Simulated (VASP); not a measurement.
## CuI under changes of volume

One of the cells (29.085 Å³/atom); the others are scaled copies at fixed shape and fractional positions:

```
I Cu
1.0
     4.33854    0.00000    0.00000
    -2.16927    3.75729    0.00000
     0.00000    0.00000    7.13696
I Cu
2 2
Direct
  0.66667 0.33333 0.88500
  0.33333 0.66667 0.38500
  0.66667 0.33333 0.50000
  0.33333 0.66667 0.00000
```

Measurements of this composition are mostly on another form, of space group No. 216.

- Program: VASP 6.6.1
- Functional: PBEsol
- Potentials or basis: VASP PAW PBE potentials, release 64 (I, Cu)
- Cutoff: 520 eV
- k mesh: 7 × 7 × 4
- Occupations: fermi-dirac, width 0.05 eV
- Spin: no spin polarisation

```csv
volume (Å³/atom),energy over the lowest point (meV/atom),pressure (GPa),gap on the mesh (eV),largest force (eV/Å)
26.804,0.00,-0.8,1.18,0.202
27.374,4.34,-1.7,1.12,0.175
27.945,11.61,-2.5,1.06,0.151
29.085,33.55,-3.7,0.96,0.107
29.655,47.60,-4.2,0.92,0.088
30.226,?,?,?,?
```

**Question.** What does the run at 30.226 Å³/atom give?

**Answer.** Energy over the lowest point 63.35 meV/atom; pressure -4.7 GPa; gap on the mesh 0.87 eV; largest force 0.071 eV/Å.

Worked out: A Birch-Murnaghan fit of order 3 (a polynomial in V^(-2/3)) to the other rows has its minimum at 26.36 Å³/atom, just outside them, with B0 = V·E''(V) = 48 GPa and B' = 5.1 at fixed shape and positions, which overstates the stiffness. It gives 63.40 meV/atom at 30.226 Å³/atom, against the run's 63.35, and -dE/dV = -4.7 GPa, against -4.7. A straight line through the other rows of the gap, of slope -2.58 eV per unit of ln V (its deformation potential), extrapolates to 0.86 eV, against the run's 0.87.

Energies are extrapolated to zero smearing.

Caveats: the PAW data sets were made with another functional, which shifts forces and pressure a little; spin-orbit coupling is left out, which moves the levels of the heavy elements.

Time and hardware: 6 timed runs behind this (PBEsol equation of state; inputs of 4 atoms) needed 51 to 79 s of wall time each (median 54 s), on one MPI rank of AMD EPYC 9R45 (Zen 5). Launch command: `mpirun -np 1 vasp_std > vasp.out`. The hosts were shared with other jobs, which can slow a run.
